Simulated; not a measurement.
Computed with an electronic-structure code, not measured. Plane-wave DFT: an element X is put into a periodic supercell of the crystal below and the atoms relax. X is one of the candidates, and is told by the neutral defect's formation energy over the elements (uncorrected), its moments where the run had spin, and its relaxed neighbours, eight at most.

```
cell
1.0
     0.0000    2.8166    2.8166
     2.8166    0.0000    2.8166
     2.8166    2.8166    0.0000
Zn Se
1 1
Direct
  0.0000 0.0000 0.0000
  0.7500 0.7500 0.7500
```

host atoms in supercell: 32
functional: PBEsol
wave cutoff: 420 eV
k mesh: 2, 2, 2
k shift: 0.5, 0.5, 0.5 mesh steps
gaussian smearing: 0.02 eV
start displacement: 0 angstrom
electrons started on: no chosen atoms
candidate elements: C, Ca, Sc, Br, In, Ba
found formation energy: -1.459 eV
found largest move from host sites: 0.28 angstrom

```tsv
supercell vector	supercell times a (host cell vectors)	supercell times b (host cell vectors)	supercell times c (host cell vectors)
A	-1	3	-1
B	3	-1	-1
C	-1	-1	-1
```

```csv
change element,change kind,change place a (host cell vectors),change place b (host cell vectors),change place c (host cell vectors)
X,on Zn,2,0,-1
```

| found neighbour element | found neighbour distance (angstrom) |
| --- | --- |
| Se | 2.719 |
| Se | 2.719 |
| Se | 2.719 |
| Se | 2.719 |

Which element is X?

Ca.

Caveats: the atoms kept the symmetry of the start, so a distorted state could lie lower; the supercell is small.

Time and hardware: 4 timed runs behind this (inputs of 2 to 32 atoms) took 1.4 to 52 s of wall time each, on 8 threads of Arm Neoverse V1. Of these: PBEsol cell relaxation (2 atoms), 2.8 s; PBEsol single point (32 atoms), 15 s; PBEsol relaxation (32 atoms), 52 s. Each time covers all that its run computed. The machines were shared, and the program was a development build.
